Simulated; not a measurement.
# InH₃O₃: 115In nuclear quadrupole resonance

Cell: a computed structure from the Materials Project (it need not be an observed phase), atoms as given.

```cif
data_InH3O3
_symmetry_space_group_name_H-M 'R-3:H'
_symmetry_Int_Tables_number 148
_cell_length_a 11.2179
_cell_length_b 11.2179
_cell_length_c 6.9413
_cell_angle_alpha 90.000
_cell_angle_beta 90.000
_cell_angle_gamma 120.000
loop_
_atom_site_label
_atom_site_type_symbol
_atom_site_symmetry_multiplicity
_atom_site_Wyckoff_symbol
_atom_site_fract_x
_atom_site_fract_y
_atom_site_fract_z
In1 In 9 d 0.8333 0.6667 0.1667
In2 In 3 b 0.0000 0.0000 0.5000
H5 H 18 f 0.0346 0.7923 0.4178
H7 H 18 f 0.8000 0.2427 0.5134
O17 O 18 f 0.9978 0.8358 0.3302
O19 O 18 f 0.8854 0.2835 0.4347
```

One atom of each set is listed; the run and its k-mesh use a cell of 28 atoms with edges of 6.88, 6.88, 6.88 Å.

The numbers come from a DFT calculation (PBE, plane waves and PAW, scalar-relativistic, 420 eV cutoff, Γ-centred 4×4×4 k-points, Fermi–Dirac smearing 0.02 eV).

115In: I = 9/2, Q = 772.0 mb (year-2017 value). Static lattice, zero field.

(1) At which frequencies do the 115In NQR lines lie?

(2) And for In-113 (I = 9/2, Q = 761.0 mb) on In2?

Results:

(1) For I = 9/2 and η = 0 the lines are |C_Q|/24 times 1, 2, 3 and 4; η shifts the lowest up most. At large η the states mix, and weaker lines appear at sums of the main ones; lines under 5 % of the strongest are left out.

```csv
site,atoms,V_zz (10²¹ V/m²),C_Q (MHz),η,line frequencies (MHz)
In1,3,3.07,57.2,0.49,"4.44, 5.26, 6.81, 9.35, 9.70"
In2,1,6.15,115,0.00,"4.79, 9.57, 14.4, 19.1"
```

(2) C_Q scales with Q to 113 MHz, with lines at 4.72, 9.44, 14.2, 18.9 MHz.

An axis of threefold or higher order runs through In2, so V_zz lies along it and η is zero.

At this cell the principal stresses reach 5 GPa in size with PBE, which can matter for small gradients. The largest force is 0.3 eV/Å, so the atoms aren't at the calculated equilibrium and relaxing them would move these values. Without spin–orbit coupling (the program notes it for In) the gradients can shift by some per cent, and by up to a factor of two, as the program warns.

The run took 25 s of wall time (25 s of CPU time) and 0.72 GiB at its peak, on 1 thread of Intel Xeon Platinum 8375C CPU @ 2.90GHz (Ice Lake) (x86_64; 2 cores open to the job, memory cap 2.5 GiB, no GPU), a shared host with a load of 0.1 a core.
